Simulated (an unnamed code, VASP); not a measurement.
**CaSe: VASP beside the unnamed code**

```
CELL_PARAMETERS angstrom
-0.15777 3.22303 3.22303
3.22303 -0.15777 3.22303
3.22303 3.22303 -0.15777
ATOMIC_POSITIONS crystal
Ca 0.00000 0.00000 0.00000
Se 0.75000 0.75000 0.75000
```

Alike in both runs: task single point; functional PBE; k mesh 8 × 8 × 8; occupations gaussian, width 0.05 eV; no spin polarisation.

|  | VASP | unnamed code |
| --- | --- | --- |
| version | VASP 6.6.1 | unnamed code |
| potentials or method | VASP PAW PBE potentials, release 64 (Ca_sv, Se) | scalar-relativistic, plane waves, PAW |
| plane-wave cutoff (eV) | 520 | 420 |
| valence electrons in the cell | 16 | 26 |

The unnamed code gave:

- gap on the k mesh at the Fermi level (eV): 3.07
- least direct gap on the mesh (eV): 3.13
- pressure (GPa): 0.1
- largest component of the traceless stress (GPa): 1.39
- rms of the force components (eV/Å): 0.303

Q: Which values does VASP return?

A: gap on the k mesh at the Fermi level (eV): 3.07; least direct gap on the mesh (eV): 3.13; pressure (GPa): 0.2; largest component of the traceless stress (GPa): 1.41; rms of the force components (eV/Å): 0.308.

Atom by atom the forces differ by 0.005 eV/Å (rms over components). The two sets of potentials don't hold the same shells in valence.

A k mesh can miss the band edges. Expect the measured gap to be larger: semilocal functionals such as PBE lack the derivative discontinuity.

Cost of the runs:

- unnamed code: 8 s of wall time on 1 thread (processor not recorded), started by `dft run input.yaml --threads 1 --pin off --max-ram 1228MiB --backend cpu --events-out ev --progress --plain --runs-dir out`.

Each run was timed once on a shared host, so it is rough. A time includes anything else that the run computed. The unnamed code was a development build. These times show the scale of the cost.
